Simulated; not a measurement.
The system is CaH2O2 (Portlandite).

```
CELL_PARAMETERS angstrom
3.58900 0.00000 0.00000
-1.79450 3.10817 0.00000
0.00000 0.00000 4.91100
ATOMIC_POSITIONS crystal
Ca 0.00000 0.00000 0.00000
O 0.66667 0.33333 0.23410
O 0.33333 0.66667 0.76590
H 0.66667 0.33333 0.42850
H 0.33333 0.66667 0.57150
```

Base run:

```yaml
Program: an electronic-structure code
Functional: LDA
Potentials_or_basis: all-electron LAPW, scalar-relativistic
Cutoff: 757 eV (chosen from the basis error)
Basis_error_allowed: 0.002 eV/atom
k_mesh: 9 × 9 × 6
Occupations: fermi-dirac, width 0.05 eV
Spin: no spin polarisation
```

Its results: band gap on the k mesh 3.96 eV, direct; pressure -2.6 GPa; largest force 1.318 eV/Å.

Question: The run is repeated on the same cell with these changes: functional from LDA to PBEsol. What comes out?

Answer: Band gap on the k mesh 4.10 eV, direct; pressure 0.2 GPa; largest force 1.088 eV/Å.

PBEsol binds less tightly than LDA, so the same cell stands under more pressure.

Caveats: forces of over 1 eV/Å show positions far from the minimum, so gaps and moduli don't describe the material at rest.

Wall time of the runs with 5 atoms in the input: LDA band structure, 38 s; PBEsol band structure, 39 s. They ran on 4 threads of Intel Xeon at 2.5 GHz (Skylake/Cascade Lake). This isn't a like-for-like benchmark. The hosts were shared, so the times are rough. The program was a development build.
